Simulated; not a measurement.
ZnAu: single run

The input file (plane waves):

```yaml
crystal:
  lattice:
    - [3.121954, 0.0, 0.0]
    - [0.0, 3.121954, 0.0]
    - [0.0, 0.0, 3.121954]
  atoms:
    - { symbol: Au, position: [0.0, 0.0, 0.0] }
    - { symbol: Zn, position: [0.5, 0.5, 0.5] }
  symmetry: { tolerance: 0.0003 }
kpoints:
  mp_grid: { grid: [5, 5, 5], shift: [0, 0, 0] }
magnetization:
  spin_polarized: false
scf:
  occupations: { method: fermi_dirac }
  convergence: { dr2_threshold: 1.0e-09 }
hamiltonian:
  pseudopotentials: { kind: paw }
  xc: r2scan
basis:
  ecutwfc: 500
output:
  forces: true
  stress: true
  eigenvalues: true
```

The command:

```bash
dft run input.yaml --threads 1 --pin off --max-ram 2560MiB --backend cpu --events-out ev --progress --plain --runs-dir out
```

Origin of the cell: a database entry, scaled a little.

The smearing width isn't typed, so it takes its default of 0.1 eV.

Output (shortened):

```
Warning: output.stress: scf.convergence.dr2_threshold = 1e-9 eV is looser than the 2e-10 eV advised for a printed stress (1e-10 eV for each atom of the cell: 2). What an SCF threshold leaves […]
Pseudopotentials: kind: paw
Pseudopotential: Au, paw, valence charge 19, recommended cutoff 500 eV (meta_gga), Au.paw
Pseudopotential: Zn, paw, valence charge 12, recommended cutoff 500 eV (meta_gga), Zn.paw
Functional definition: r2SCAN
  exchange = r2scan_x(k0 = k0, k1 = k1, a1 = a1)
  correlation = r2scan_c
Crystal: 2 atoms, lattice volume = 30.428 Å³
Basis set: ecut = 500 eV, 751 PW (Γ), exchange–correlation on 96×96×96 points (64 copies of the dense FFT grid, shifted against one another)
Bands: 20, of which v1, the nominal top of the filled ones, is band 16 counted from 1 (15 counted from 0)
Symmetry: 48 space group operations
[… 8 lines left out …]
Initial density: superposition of atomic densities (neutral atoms: chi_scale 0, normalization atom), corrected by the library's trained network
Functional: x = r2scan, c = r2scan; τ floored in thin density (d = 2e-4 eV/Å³)
SCF iter   1: F=—  HF=-16489.646134 eV  Δρ=1.92e-2  dr2=8.13e-2  dr2_τ=1.06e-2
SCF iter   2: F=—  HF=-16489.633789 eV  Δρ=5.92e-3  dr2=6.83e-3  dr2_τ=3.31e-3  defer=3
SCF iter   3: F=—  HF=-16489.630777 eV  Δρ=2.67e-3  dr2=8.48e-4  dr2_τ=4.54e-5  defer=3
SCF iter   4: F=—  HF=-16489.631097 eV  Δρ=1.46e-3  dr2=5.74e-4  dr2_τ=4.43e-5  defer=3
SCF iter   5: F=—  HF=-16489.630872 eV  Δρ=1.99e-4  dr2=7.50e-6  dr2_τ=4.57e-7  defer=3
SCF iter   6: F=—  HF=-16489.630868 eV  Δρ=4.34e-5  dr2=1.61e-7  dr2_τ=2.80e-8  defer=3
SCF iter   7: F=—  HF=-16489.630883 eV  Δρ=9.75e-6  dr2=8.31e-9  dr2_τ=8.05e-10  defer=3
SCF iter   8: F=-16489.630884 eV  HF=-16489.630884 eV  Δρ=1.36e-6  dr2=3.87e-10  dr2_τ=2.13e-11
SCF 1 converged in 8 iterations: F = -16489.630884 eV  dr2 = 3.87e-10
SCF converged after 8 iterations
Free energy (F): -16489.630884 eV
Harris-Foulkes:  -16489.630884 eV  (|F-HF|=8.37e-11)
Internal energy: -16489.618959 eV  (E = F + TS)
E sigma→0 (E₀):  -16489.624921 eV
Entropy (-TS):   -0.011925 eV (-5.962 meV/atom)
[… 16 lines left out …]
  Σ components = -16489.630884   (vs F -16489.630884, Δ=0.00e0)
--- Forces (eV/Å), atoms counted from 1 ---
  atom   1  Au    -0.000000    -0.000000     0.000000
  atom   2  Zn     0.000000     0.000000     0.000000
  max |Σ_I F_I| component: 0.0 eV/Å
--- Stress (GPa, compression-positive) ---
        4.449654      -0.000000       0.000000
       -0.000000       4.449654       0.000000
        0.000000       0.000000       4.449654
  P = ⅓ Tr σ = 4.4497 GPa (44.497 kbar)
```

Caveats: no moments, though an odd count or open d shells may carry them; no spin-orbit coupling, though heavy elements are present; settings drawn outside the advised range, so the result may not be the system's; the SCF threshold is looser than advised for a stress; the k mesh is coarse if the cell is a metal.

Time: 1.9 s on 1 thread of Intel(R) Xeon(R) Platinum 8375C CPU @ 2.90GHz (Ice Lake), on a shared host, peak memory 0.38 GiB, from the program's own first density.
